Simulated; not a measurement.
**VH2: strain energy, fitted**

VH2, Fm-3m, a = 4.164 Å. The structure is a COD entry; whether it is the stable form wasn't checked. The program: PBEsol, PAW, 420 eV, Γ-centred 12×12×8 mesh on 6 atoms, Gaussian smearing 0.10 eV; no spin polarisation. Series: shear of c along a, cell held, atoms relaxed; x is the strain in per cent (engineering shear). The axes a, b, c are those of the computed cell (2.945, 2.945, 4.164 Å), along [1 1 0], [-1 1 0], [0 0 1] of the cell named above. y is the free energy over the unstrained cell, V0 = 6.017 Å³/atom. Symmetry makes y even in x.

| x (%) | y (meV/atom) |
| --- | --- |
| 0.0 | 0.00 |
| 1.0 | 0.19 |
| 2.0 | ? |
| 3.0 | 1.67 |
| 4.0 | 2.96 |
| 6.0 | 6.68 |

Fit y = c2 x² + c4 x⁴ to the other rows, turn c2 into a modulus, and predict the missing energy.

Least squares on the rows shown. y = 0.1850 x² + 1.596×10⁻⁵ x⁴. In eV per unit strain² c2 is 1.850; this is the shear stiffness (E = ½ C V0 γ²): 2 × 1.850 × 160.2 / (6.017) = 99 GPa. At x = 2.0 the fit asked for gives 0.74 meV/atom. The run gave 0.74 meV/atom, the same to the digits shown.

Cost: 6 runs of about 1.4 core-minutes in all, on Intel Xeon 6975P-C (Granite Rapids) (shared hosts).